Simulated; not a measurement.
# GdZn (Pm-3m): equation of state

One table from this session's results is given with a row withheld; the runs are named, their logs left out.

Program: an electronic-structure code. Level of theory: DFT PBE, scalar-relativistic, plane waves, PAW. These are calculated values, not measurements.

## Starting point

It takes space group Pm-3m (No. 221, cubic). The conventional cell has a = 3.607 Å, b = 3.607 Å, c = 3.607 Å, α = 90.00°, β = 90.00°, γ = 90.00°. Gd (site symmetry m-3m) has 8 Zn at 3.12 Å as nearest neighbours. Around Zn (site symmetry m-3m) lie 8 Gd at 3.12 Å.

Coordinates:

```
Gd Zn
1.0
     3.60705    0.00000    0.00000
     0.00000    3.60705    0.00000
     0.00000    0.00000    3.60705
Gd Zn
1 1
Cartesian
  0.0000 0.0000 0.0000
  1.8035 1.8035 1.8035
```

This cell comes from an earlier session at PBE: 23.465 Å³/atom at 0.00 GPa, on a 12×12×12 mesh.

Volume factors to run: 0.980, 1.020, 0.960, 1.040.

Set-up of the first run:

File input.yaml:

```yaml
crystal:
  lattice:
    - [3.5828456591, 0.0, 0.0]
    - [0.0, 3.5828456591, 0.0]
    - [0.0, 0.0, 3.5828456591]
  atoms:
    - { symbol: Gd, position: [0.0, 0.0, 0.0], spin: 7.84 }
    - { symbol: Zn, position: [0.5, 0.5, 0.5] }
basis:
  ecutwfc: 420
  ecutrho_ratio: 4
kpoints:
  mp_grid: { grid: [12, 12, 12] }
hamiltonian:
  xc: pbe
scf:
  occupations: { method: gaussian, width: 0.05 }
output:
  forces: true
  stress: true
  eigenvalues: true
  populations: true
magnetization:
  spin_polarized: true
```

Command:

```sh
dft run input.yaml --threads 1 --pin off --max-ram 2560MiB --backend cpu --events-out ev --progress --plain --runs-dir out
```

Steps of the session up to this table: Scaling the volume by 0.980; At 1.020 of the relaxed volume; Volume × 0.960; At 1.040 of the relaxed volume.

One table of the session follows, with a row left open; its other results are not shown here.

It belongs to the step «Energy and pressure against volume». 

```
volume (Å³/atom)  energy (meV/atom)  pressure (GPa)
          22.527               6.77            2.39
          22.996               1.65            1.13
          23.465               0.00            0.00
          23.935                  ?               ?
          24.404               5.86           -1.94
```

**Question.** Estimate the row for volume (Å³/atom) = 23.935.

Worked estimate for «energy (meV/atom)». A straight line through the neighbours (23.465, 0.00) and (24.404, 5.86) gives 0.00 + (5.86 − 0.00) × (23.935 − 23.465) / (24.404 − 23.465) = 2.93; a parabola fitted to 3 rows on both sides gives 1.41.

As computed: energy (meV/atom): 1.51; pressure (GPa): -1.02. In «energy (meV/atom)» the line misses by +1.42 and the parabola by -0.10.

Caveats from the session: Warnings in the runs' records: given moment on shells.

Cost: 5 of the runs behind this (inputs of 2 atoms) needed 22 to 81 s of wall time each (median 26 s), on one thread of Intel Xeon at 2.5 GHz (Skylake/Cascade Lake). The hosts were shared, and the program was a development build.
